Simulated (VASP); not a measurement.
Input of a VASP 6.6.1 run:

Contents of INCAR:

```
PREC = Accurate
ENCUT = 520
EDIFF = 1E-6
ISMEAR = 0
SIGMA = 0.1
LREAL = F
LASPH = T
NELM = 120
ALGO = Normal
ISIF = 3
LWAVE = F
LCHARG = F
GGA = PE
IBRION = 2
NSW = 90
EDIFFG = -0.01
```

KPOINTS

```
regular mesh
0
Gamma
  10 10 10
```

File POSCAR:

```
SnP
1.0
   -1.9155000000      1.9155000000      2.9815000000
    1.9155000000     -1.9155000000      2.9815000000
    1.9155000000      1.9155000000     -2.9815000000
Sn P
1 1
Direct
    0.0000000000      0.0000000000      0.0000000000
    0.4280000000      0.4280000000      0.0000000000
```

Potentials or basis: VASP PAW PBE potentials, release 64 (Sn_d, P).

Run with:

```bash
$ cat potpaw_PBE.64/Sn_d/POTCAR potpaw_PBE.64/P/POTCAR > POTCAR
$ mpirun -np 1 vasp_std > vasp.out
```

(1) Estimate the relaxed volume.

(2) Estimate the band gap on the k mesh.

Results:

(1) 22.70 Å³/atom.

(2) none (metal or under the smearing width).

Timing: the PBE cell relaxation behind this (2 atoms in its input) took 2.2 min of wall time on one MPI rank of Intel Xeon Platinum 8488C (Sapphire Rapids). The host was shared with other jobs, which can slow a run.
